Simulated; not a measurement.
Starting structure of a cell relaxation (symmetry kept):

```
CELL_PARAMETERS angstrom
3.92891 0.00000 0.00000
0.00000 3.92891 0.00000
0.00000 0.00000 3.92891
ATOMIC_POSITIONS crystal
Zn 0.00000 0.00000 0.00000
Pt 0.00000 0.50000 0.50000
Pt 0.50000 0.00000 0.50000
Pt 0.50000 0.50000 0.00000
```

Level of theory: DFT PBE+D3(BJ), scalar-relativistic, plane waves, PAW.

Cutoff 420 eV; k points 12×12×12 on the computed 4-atom cell (Γ-centred); Gaussian smearing, width 0.10 eV; no spin polarisation.

Problem. What does it relax to?

Solution. The volume goes down by 0.51 Å³/atom to 14.65 Å³/atom, and the energy falls by 12.2 meV/atom. Final structure:
```yaml
crystal:
  lattice:
    - [3.88444, 0.00000, 0.00000]
    - [0.00000, 3.88444, 0.00000]
    - [0.00000, 0.00000, 3.88444]
  atoms:
    - { symbol: Zn, position: [0.00000, 0.00000, 0.00000] }
    - { symbol: Pt, position: [0.00000, 0.50000, 0.50000] }
    - { symbol: Pt, position: [0.50000, 0.00000, 0.50000] }
    - { symbol: Pt, position: [0.50000, 0.50000, 0.00000] }
```

Course of the relaxation (steps run on the plane waves of an earlier cell, and the basis is chosen afresh near the end, so energy and pressure can step there; trial steps that raised the energy were taken back; energies are free energies):

```
step E − E_final (meV/atom) P (GPa) V (Å³/atom)
   1                    12.2    -7.39        15.16
   2                    25.2    12.83        13.97
   3                    -0.2    -0.81        14.70
   4                    -0.3    -0.01        14.65
   5                     0.0     0.00        14.65
```

Spin–orbit coupling is left out, which can shift energies with elements as heavy as these.

Cost: 1 run of about 0.98 core-minutes, on Arm Neoverse V1 (shared hosts).